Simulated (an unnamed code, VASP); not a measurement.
## LaCr2Si2C in two plane-wave programs

Aim: how closely do two programs agree when they are given the same cell, functional and k mesh? The cell is taken from a series of runs on this material, whose earlier steps may have relaxed, scaled, displaced or heated it; both programs get it as it stands.

Program: the unnamed code. Level of theory: plane waves, with VASP 6.6.1 beside it; PBEsol. Results are calculated unless marked as measured.

**1. Set-up**

The structure is tetragonal, space group P4/mmm (No. 123). The conventional cell has a = 4.063 Å, b = 4.063 Å, c = 5.430 Å, α = 90.00°, β = 90.00°, γ = 90.00°. Nearest to La lie 2 C at 2.71 Å and 8 Si at 3.12 Å. Nearest to Cr lie 2 C at 2.03 Å and 4 Si at 2.52 Å. Nearest to Si lie 2 Si at 2.44 to 2.99 Å and 4 Cr at 2.52 Å and 4 La at 3.12 Å. Nearest to C lie 4 Cr at 2.03 Å and 2 La at 2.71 Å. Farther neighbours are not listed.

**2. The unnamed code: single point, PBEsol**

The unnamed code runs on its default PAW (the set named soft_2) files.

A single point takes one fixed geometry, so differences don't come from the geometry; what else differs is listed under the comparison.

Contents of input.yaml:

```yaml
crystal:
  lattice:
    - [4.063, 0.0, 0.0]
    - [0.0, 4.063, 0.0]
    - [0.0, 0.0, 5.43]
  atoms:
    - { symbol: La, position: [0.0, 0.0, 0.0] }
    - { symbol: Cr, position: [0.0, 0.5, 0.5], spin: 3.0 }
    - { symbol: Cr, position: [0.5, 0.0, 0.5], spin: 3.0 }
    - { symbol: Si, position: [0.5, 0.5, 0.77530299] }
    - { symbol: Si, position: [0.5, 0.5, 0.22469701] }
    - { symbol: C, position: [0.0, 0.0, 0.5] }
kpoints:
  mp_grid: { grid: [4, 4, 4] }
hamiltonian:
  xc: pbesol
scf:
  occupations: { method: gaussian, width: 0.1 }
output:
  forces: true
  stress: true
  eigenvalues: true
  populations: true
magnetization:
  spin_polarized: true
```

Command:

```console
$ dft run input.yaml --threads 4 --pin off --max-ram 16384MiB --backend cpu --events-out ev --progress --plain --runs-dir out
```

Numbers of over 12 decimals in the logs are rounded to 6 here.

What it wrote:

```text
La: projections on atomic orbitals take those of the free atom [Kr 4d10] 4f0 5s2 5p6 5d1 6s2, of charge +0.00 (hamiltonian.pseudopotentials.projection_atoms); the dataset's partial waves leave at most 1.9e-5 of an orbital's norm unspanned inside its sphere
Engine: dft, x86_64-unknown-linux-gnu
Pseudopotentials: kind: paw
Pseudopotential: La, paw, valence charge 11, recommended cutoff 420 eV (normal), La.paw
Pseudopotential: Cr, paw, valence charge 14, recommended cutoff 420 eV (normal), Cr.paw
Pseudopotential: Si, paw, valence charge 4, recommended cutoff 420 eV (normal), Si.paw
Pseudopotential: C, paw, valence charge 4, recommended cutoff 420 eV (normal), C.paw
Functional definition: PBEsol
  exchange = pbesol_x
  correlation = pbesol_c
Crystal: 6 atoms, lattice volume = 89.638 Å³
Basis set: ecut = 420 eV, 1787 PW (Γ), exchange–correlation on 60×60×80 points (8 copies of the dense FFT grid, shifted against one another)
Bands: 35, of which v1, the nominal top of the filled ones, is band 26 counted from 1 (25 counted from 0)
Symmetry: 16 space group operations
Space group: P4/mmm (ITA 123), of the structure as read, at distance tolerance 4.5e-5 Å
Magnetic group: BNS 123.339 (UNI 999), of the structure as read, at distance tolerance 4.5e-5 Å
k-points: 18 of 64
Non-local potential: La, projectors of the file, l = 0: 3, l = 1: 2, l = 2: 2, l = 3: 3
Non-local potential: Cr, projectors of the file, l = 0: 3, l = 1: 2, l = 2: 3, l = 3: 1
Non-local potential: Si, projectors of the file, l = 0: 2, l = 1: 2, l = 2: 2
Non-local potential: C, projectors of the file, l = 0: 2, l = 1: 2, l = 2: 1
PAW form: soft (Blöchl's): semilocal exchange-correlation on the pseudo side does not see the compensation charge
PAW frozen core: La, regenerated for the run's functional, and the local potential with it (the file was generated under x = pbe(κ = 0.804, μ = 0.219515), c = pbe(β = 0.066725))
PAW frozen core: Cr, regenerated for the run's functional, and the local potential with it (the file was generated under x = pbe(κ = 0.804, μ = 0.219515), c = pbe(β = 0.066725))
PAW frozen core: Si, regenerated for the run's functional, and the local potential with it (the file was generated under x = pbe(κ = 0.804, μ = 0.219515), c = pbe(β = 0.066725))
PAW frozen core: C, regenerated for the run's functional, and the local potential with it (the file was generated under x = pbe(κ = 0.804, μ = 0.219515), c = pbe(β = 0.066725))
PAW one-centre angular grid: La, 590 points (default); XC on 64 Gauss nodes
PAW one-centre angular grid: Cr, 590 points (default); XC on 64 Gauss nodes
PAW one-centre angular grid: Si, 110 points (default); XC on 64 Gauss nodes
PAW one-centre angular grid: C, 110 points (default); XC on 64 Gauss nodes
Initial density: superposition of atomic densities (chi_scale 0.1, normalization cell, long waves kept (reshape's long-wave potential 0.03 eV rms))
Starting moments: Σ|m| = 6 μB on 2 of 6 sites
Initial wavefunctions: pseudopotential atomic-orbital guess
Functional: x = pbesol(κ = 0.804, μ = 0.123457), c = pbesol(β = 0.046)
SCF iter   1: F=—  HF=-14353.351102 eV  |F-HF|=—  |Δ(HF+E_count)|=         —  Δρ=2.11e-1 (↑2.11e-1 ↓5.75e-2)  dr2=8.72e1  dr2_m=5.91e0  M=2.148 μB ∫|m|=2.458 μB  β_m=0.30  ethr=3.10e-3  ⟨swp⟩=5.7  Hψ=4722  notcnv=0
Mixer restart at iter 1: flushing history
preconditioner: auto → Kerker (q_TF=auto, 2.484 Å⁻¹)  [metal: Δε(μ)=0.027 eV  Ē_g=8.143 eV  σ=0.100 eV  W_gap=0.15  n_scr=28 (ndim 8)  ℏωp=22.5 eV  f_vac=0.000  D(μ)=3.91/eV (n_scr^D=36)]
spin=Collinear: Kerker preconditioning applied to the charge; magnetization (m = ρ↑ − ρ↓) channel mixes plain (no charge-response kernel on spin).
SCF iter   2: F=—  HF=-14353.261745 eV  |F-HF|=—  |Δ(HF+E_count)|=   8.94e-2  Δρ=7.24e-2 (↑7.24e-2 ↓3.33e-2)  dr2=6.86e0  dr2_m=1.92e0  M=1.767 μB ∫|m|=2.423 μB  β_m=0.35  ethr=3.10e-3  ⟨swp⟩=4.6  Hψ=3499  notcnv=0  defer=102
SCF iter   3: F=—  HF=-14351.461624 eV  |F-HF|=—  |Δ(HF+E_count)|=    1.80e0  Δρ=3.17e-2 (↑2.90e-2 ↓3.17e-2)  dr2=8.76e-1  dr2_m=5.90e-1  M=1.806 μB ∫|m|=2.374 μB  β_m=0.63  ethr=3.10e-3  ⟨swp⟩=4.0  Hψ=2551  notcnv=0  defer=118
SCF iter   4: F=—  HF=-14351.946820 eV  |F-HF|=—  |Δ(HF+E_count)|=   4.85e-1  Δρ=1.52e-2 (↑7.19e-3 ↓1.52e-2)  dr2=2.28e-1  dr2_m=8.83e-2  M=1.302 μB ∫|m|=1.851 μB  β_m=0.81  ethr=1.72e-3  ⟨swp⟩=3.3  Hψ=2549  notcnv=0  defer=125
SCF iter   5: F=—  HF=-14352.083617 eV  |F-HF|=—  |Δ(HF+E_count)|=         —  Δρ=1.15e-2 (↑3.33e-3 ↓1.15e-2)  dr2=2.87e-1  dr2_m=2.82e-2  M=1.088 μB ∫|m|=1.618 μB  β_m=0.81  ethr=4.48e-4  ⟨swp⟩=2.5  Hψ=1863  notcnv=0  defer=127
Mixer restart at iter 5: flushing history
SCF iter   6: F=—  HF=-14352.074504 eV  |F-HF|=—  |Δ(HF+E_count)|=   9.11e-3  Δρ=1.28e-2 (↑1.28e-2 ↓3.50e-3)  dr2=1.42e-1  dr2_m=2.72e-2  M=0.909 μB ∫|m|=1.438 μB  β_m=0.73  ethr=4.48e-4  ⟨swp⟩=3.8  Hψ=2771  notcnv=0  defer=128
SCF iter   7: F=—  HF=-14352.088089 eV  |F-HF|=—  |Δ(HF+E_count)|=   1.36e-2  Δρ=5.71e-3 (↑1.77e-3 ↓5.71e-3)  dr2=3.50e-2  dr2_m=9.58e-3  M=0.909 μB ∫|m|=1.396 μB  β_m=0.79  ethr=2.79e-4  ⟨swp⟩=3.2  Hψ=2711  notcnv=0  defer=127
SCF iter   8: F=—  HF=-14352.086356 eV  |F-HF|=—  |Δ(HF+E_count)|=   1.73e-3  Δρ=3.94e-3 (↑3.94e-3 ↓1.76e-3)  dr2=4.97e-3  dr2_m=6.46e-3  M=0.772 μB ∫|m|=1.197 μB  β_m=0.89  ethr=6.87e-5  ⟨swp⟩=2.1  Hψ=1858  notcnv=0  defer=127
SCF iter   9: F=—  HF=-14352.085876 eV  |F-HF|=—  |Δ(HF+E_count)|=   4.80e-4  Δρ=2.00e-3 (↑3.25e-4 ↓2.00e-3)  dr2=5.62e-3  dr2_m=9.87e-4  M=0.698 μB ∫|m|=1.051 μB  β_m=0.95  ethr=9.74e-6  ⟨swp⟩=2.5  Hψ=2245  notcnv=0  defer=127
SCF iter  10: F=—  HF=-14352.086132 eV  |F-HF|=—  |Δ(HF+E_count)|=   2.56e-4  Δρ=7.61e-4 (↑6.59e-4 ↓7.61e-4)  dr2=1.21e-4  dr2_m=4.01e-4  M=0.644 μB ∫|m|=0.964 μB  β_m=0.97  ethr=9.74e-6  ⟨swp⟩=1.5  Hψ=1507  notcnv=0  defer=127
SCF iter  11: F=—  HF=-14352.086118 eV  |F-HF|=—  |Δ(HF+E_count)|=   1.43e-5  Δρ=7.05e-5 (↑7.05e-5 ↓5.75e-5)  dr2=1.54e-5  dr2_m=1.35e-6  M=0.607 μB ∫|m|=0.899 μB  β_m=0.97  ethr=2.37e-7  ⟨swp⟩=2.9  Hψ=2423  notcnv=0  defer=127
SCF iter  12: F=—  HF=-14352.086153 eV  |F-HF|=—  |Δ(HF+E_count)|=   3.51e-5  Δρ=4.35e-5 (↑4.35e-5 ↓2.99e-5)  dr2=6.47e-6  dr2_m=1.16e-7  M=0.606 μB ∫|m|=0.897 μB  β_m=0.98  ethr=3.01e-8  ⟨swp⟩=2.0  Hψ=1738  notcnv=0  defer=127
SCF iter  13: F=—  HF=-14352.086153 eV  |F-HF|=—  |Δ(HF+E_count)|=   2.68e-7  Δρ=1.33e-5 (↑1.33e-5 ↓1.30e-5)  dr2=3.86e-8  dr2_m=1.31e-7  M=0.606 μB ∫|m|=0.897 μB  β_m=0.99  ethr=1.27e-8  ⟨swp⟩=2.0  Hψ=1726  notcnv=0  defer=127
SCF iter  14: F=—  HF=-14352.086153 eV  |F-HF|=—  |Δ(HF+E_count)|=   1.28e-8  Δρ=4.29e-6 (↑4.29e-6 ↓3.82e-6)  dr2=4.93e-9  dr2_m=1.15e-8  M=0.606 μB ∫|m|=0.898 μB  β_m=1.00  ethr=7.57e-11  ⟨swp⟩=3.0  Hψ=2449  notcnv=0  defer=127
SCF iter  15: F=—  HF=-14352.086153 eV  |F-HF|=—  |Δ(HF+E_count)|=   4.01e-9  Δρ=2.20e-6 (↑2.20e-6 ↓9.13e-7)  dr2=3.71e-9  dr2_m=1.76e-9  M=0.606 μB ∫|m|=0.898 μB  β_m=1.00  ethr=9.67e-12  ⟨swp⟩=2.5  Hψ=2311  notcnv=0  defer=127
SCF iter  16: F=-14352.086153 eV  HF=-14352.086153 eV  |F-HF|=1.88e-9  |Δ(HF+E_count)|=  9.64e-11  Δρ=1.03e-6 (↑1.03e-6 ↓2.53e-7)  dr2=2.03e-9  dr2_m=1.45e-10  M=0.606 μB ∫|m|=0.898 μB  ethr=7.27e-12  ⟨swp⟩=9.8  Hψ=5532  notcnv=0
SCF 1 converged in 16 iterations: F = -14352.086153 eV  dr2 = 2.03e-9
  greatest PAW one-centre occupation: 1.000 electrons in one spin orbital (limit 2), on the Cr atom at site 2 (counted from 0), in its partial waves of l = 0
SCF converged after 16 iterations
Magnetization: 0.6063 μB (25.8031 up, 25.1969 down)
Absolute magnetization: 0.8981 μB (∫|ρ↑−ρ↓|, with the PAW one-centre terms)
Spin contamination: 0.0291 ħ² per cell (⟨S²⟩ above its minimum at these occupations)
Per-site moments (μB) at R_I (Å): [(-0.012959, 1.119937), (0.310129, 0.83799375), (0.310129, 0.83799375), (-0.015159, 1.006586), (-0.015159, 1.006586), (-0.047826, 0.83799375)]
Free energy (F): -14352.086153 eV
Harris-Foulkes:  -14352.086153 eV  (|F-HF|=1.88e-9)
Internal energy: -14352.065178 eV  (E = F + TS)
E sigma→0 (E₀):  -14352.075666 eV
Entropy (-TS):   -0.020975 eV (-3.496 meV/atom)
Fermi energy:    13.416406 eV
--- Per-component energies (eV) ---
  E_band       = -376.776673
  E_kinetic    = 1047.375525
  E_local      = -4394.681673  (includes V_loc(G=0)·N_el)
  E_nonlocal   = 334.934272
  E_hartree    = 1923.524305
  E_xc         = -575.213230
  E_vxc        = -658.785134  (∫ρ·V_xc dr)
  E_paw        = -8755.133684  (= ΣΔE_a)
  E_vpaw       = -552.672521  (= ΣTr[D̂ρ^β])
  E_aug_tail   = 0.000610  (compensation charges beyond the density's cutoff)
  E_ewald      = -3933.445033
  E_core_change = 0.573730  (= ΣΔE_core)
  E_smearing   = -0.020975  (= −TS)
  E_closure    = -0.000000  (closes the sum)
  Σ components = -14352.086153   (vs F -14352.086153, Δ=0.00e0)
--- Forces (eV/Å), atoms counted from 1 ---
  atom   1  La    -0.00000000    -0.00000000     0.00000000
  atom   2  Cr     0.00000000     0.00000000     0.00000000
  atom   3  Cr    -0.00000000     0.00000000     0.00000000
  atom   4  Si     0.00000000     0.00000000    -1.02955087
  atom   5  Si     0.00000000     0.00000000     1.02955087
  atom   6  C      0.00000000     0.00000000     0.00000000
  max |Σ_I F_I| component: 2.22e-16 eV/Å
--- Stress (GPa, compression-positive) ---
      -10.879795       0.000000       0.000000
        0.000000     -10.879795       0.000000
        0.000000       0.000000      -6.456105
  P = ⅓ Tr σ = -9.4052 GPa (-94.052 kbar)
--- Band table (eV; the first three rows and the last of 36) ---
  k-point 0 ↑: bands = [... 22 lower, 12.5573, 12.8874, 13.2204, 13.2204, 13.7934, 13.7934, 13.8279, 14.8571, ... 5 higher]
  k-point 1 ↑: bands = [... 22 lower, 11.8705, 13.1704, 13.1704, 13.6615, 13.7718, 14.1421, 14.2629, 14.2629, ... 5 higher]
  k-point 2 ↑: bands = [... 22 lower, 12.6829, 12.8535, 13.1828, 13.1828, 13.8830, 14.5230, 14.8573, 15.1596, ... 5 higher]
  k-point 17 ↓: bands = [... 22 lower, 11.9421, 12.6646, 12.6646, 13.7863, 14.1604, 15.0952, 15.2034, 15.2034, ... 5 higher]
--- Löwdin populations: 6 sites ---
  site symbol       q [e]    m [muB]
     0     La     10.9199    -0.0388
     1     Cr     13.6429     0.3922
     2     Cr     13.6429     0.3922
     3     Si      4.0060    -0.0315
     4     Si      4.0060    -0.0315
     5      C      4.5392    -0.0737
  spilling = 0.004770 (of n_electrons = 51.000000)
```

Elapsed: 5.5 s, on 4 threads of Intel Xeon Platinum 8259CL at 2.50GHz (Skylake/Cascade Lake), shared host; peak memory 0.59 GiB.

Reading the cycles: dr2 is the Hartree energy of the density residual (eV), the measure of convergence; HF is the Harris–Foulkes estimate of the energy, which meets the free energy F at convergence.

The run ends at a pressure of -9.41 GPa, with forces up to 1.0 eV/Å.

[end of part 1 of 2]

[Lines on the potential files, build, host, timing and source positions are cut from VASP's logs without a mark.]

[Logs are printed without paths, hosts, clocks, repeated set-up lines and the standing remarks that a program may print on its own settings, such as how far it seeks lower states.]

[Hosts, paths, dates, database ids (printed as entryN), source tags and the programs' standing remarks are cut or masked in the printed files.]

[VASP runs that did not converge can be left out without a line of their own.]
